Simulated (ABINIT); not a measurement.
A calculation with ABINIT 10.8.3 (patched build) of MnSe (native input, structure typed inline):

The input run.abi:

```
# Pseudopotentials
pp_dirpath "./"
pseudos "Se.GGA_PBE-JTH.xml, Mn.GGA_PBE-JTH.xml"

# Structure
acell 3*1.0 Angstrom
rprim
     0.0000000000     2.7342916492     2.7342916492
     2.7342916492     0.0000000000     2.7342916492
     2.7342916492     2.7342916492     0.0000000000
ntypat 2
znucl 34 25
natom 2
typat 1 2
xred
     0.5000000000     0.5000000000     0.5000000000
     0.0000000000     0.0000000000     0.0000000000

# Plane-wave basis
ecut 26.0
pawecutdg 48.0

# k points
kptopt 1
ngkpt 8 8 8
nshiftk 1
shiftk 0.0 0.0 0.0

# Exchange and correlation
ixc 11

# Bands and occupations
nband 16
occopt 3
tsmear 0.05 eV

# Spin
nsppol 2
spinat
     0.0000000000     0.0000000000     0.0000000000
     0.0000000000     0.0000000000     4.0000000000

# SCF cycle
nstep 100
tolvrs 1.0e-9

# Output
iomode 3
prtwf 0
prteig 0
prtebands 0
prtden 1
prtvha 1
prtvclmb 1
prtpot 1
```

Potentials or basis: JTH PAW PBE v2.0.

Launch:

```bash
$ abinit run.abi > log 2>&1
```

The cell is a database's computed one.

**Question.** Write the same calculation in another form: ASE script, structure typed inline.

**Answer.** As run:

Contents of run.py:

```python
import json, os
import numpy as np
from ase.units import GPa
from ase.calculators.abinit import Abinit, AbinitProfile
from ase import Atoms

atoms = Atoms(['Se', 'Mn'],
              cell=[[0.0, 2.7342916492, 2.7342916492], [2.7342916492, 0.0, 2.7342916492], [2.7342916492, 2.7342916492, 0.0]],
              scaled_positions=[[0.5, 0.5, 0.5], [0.0, 0.0, 0.0]],
              pbc=True)
atoms.set_initial_magnetic_moments([0.0, 4.0])

profile = AbinitProfile(command='abinit', pp_paths=[os.path.abspath('pseudos')])
params = dict(
    pps='pawxml', xc='PBE',
    ecut=707.496,
    pawecutdg=1306.1465,
    kptopt=1,
    ngkpt=[8, 8, 8],
    nshiftk=1,
    shiftk=[0.0, 0.0, 0.0],
    ixc=11,
    nband=16,
    occopt=3,
    tsmear=0.05,
    nstep=100,
    tolvrs=1e-09,
    prtwf=0,
    prtden=0,
)

atoms.calc = Abinit(profile=profile, directory='run', **params)
energy = atoms.get_potential_energy()
forces = atoms.get_forces()
stress = atoms.get_stress()
print(f'energy {energy:.6f} eV')
print('forces (eV/A)')
print(np.round(forces, 5))
print('stress (GPa, Voigt, tension positive)', np.round(stress / GPa, 4))
json.dump(dict(energy=energy, forces=forces.tolist(), stress=stress.tolist(), cell=atoms.cell.tolist(), frac=atoms.get_scaled_positions(wrap=False).tolist()), open('results.json', 'w'))
```

Potentials or basis: JTH PAW PBE v2.0.

Launch:

```sh
$ python run.py
```

Both were run:

|  | native input, structure typed inline | ASE script, structure typed inline |
| --- | --- | --- |
| Pressure | -2.4 GPa | -2.4 GPa |
| Band gap on the k mesh | none (metal or under the smearing width) | none (metal or under the smearing width) |
| Net moment | 4.71 μB per cell | 4.71 μB per cell |
| Site moments | Se +0.09; Mn +4.13 μB | Se +0.09; Mn +4.13 μB |
| Valence electrons inside the program's atomic spheres | Se 3.96; Mn 12.96 | Se 3.96; Mn 12.96 |

Keys that steer only the numerical path or the files written may differ.

Caveat: a cell with one magnetic atom can't hold antiferromagnetic order, which such compounds often take; semilocal functionals often make such compounds metallic where correlation or magnetic order opens a gap, which also shifts bond lengths.

Of two timed runs behind this (PBE single point; inputs of 2 atoms), the shorter took 2.1 min of wall time and the longer 2.4 min, on one thread of Intel Xeon Platinum 8259CL (Skylake/Cascade Lake). The hosts were shared with other jobs.
